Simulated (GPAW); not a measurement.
Runs of GPAW 26.7.0 on TaN. The structure is hexagonal, space group P-6m2 (No. 187). The conventional cell has a = 2.938 Å, b = 2.938 Å, c = 2.883 Å, α = 90.00°, β = 90.00°, γ = 120.00°. Ta (site symmetry -6m2) is surrounded by 6 N at 2.23 Å. N (site symmetry -6m2) has 6 Ta at 2.23 Å as nearest neighbours. 

| level | gap on the mesh (eV) | pressure (GPa) | relaxed volume (Å³/atom) |
| --- | --- | --- | --- |
| PBEsol+D3(BJ) | none | -0.1 | 10.42 |
| PBEsol+D3 | none | 0.0 | (b) |
| PBEsol+D4 | none | 0.0 | (a) |
| PBEsol+D3(BJ)+ATM | none | -0.1 | 10.47 |
| PBEsol | none | 0.0 | 10.62 |

Alike in all rows: task relaxation of cell and atoms; potentials or basis PAW data sets generated in the run's folder for this functional, pw; no spin polarisation; cell relaxed; k mesh 9 × 9 × 8; cutoff (eV) 800; smearing fermi-dirac 0.05 eV.

**Question.** Fill in the values left out.

**Answer.** (a) 10.54; (b) 10.50.

Caveats: the real-space grid changes only in steps as the cell moves; pairwise dispersion overbinds metals, which lowers pressure and volume (some runs).

A k mesh can miss the band edges, and the runs leave out spin-orbit coupling on Ta.

A gap of «none» marks a metal or a gap under the smearing width.

Runs at the PBE level aren't shown here.

Run times: 5 timed runs behind this (inputs of 2 atoms) took 50 to 93 s of wall time each (median 62 s), on one thread of Arm Neoverse V2. Among them: PBEsol cell relaxation, 50 s; PBEsol+D3(BJ) cell relaxation, 61 s; PBEsol+D3 cell relaxation, 62 s; PBEsol+D4 cell relaxation, 93 s. This isn't a like-for-like benchmark. The hosts were shared, so the times are rough.
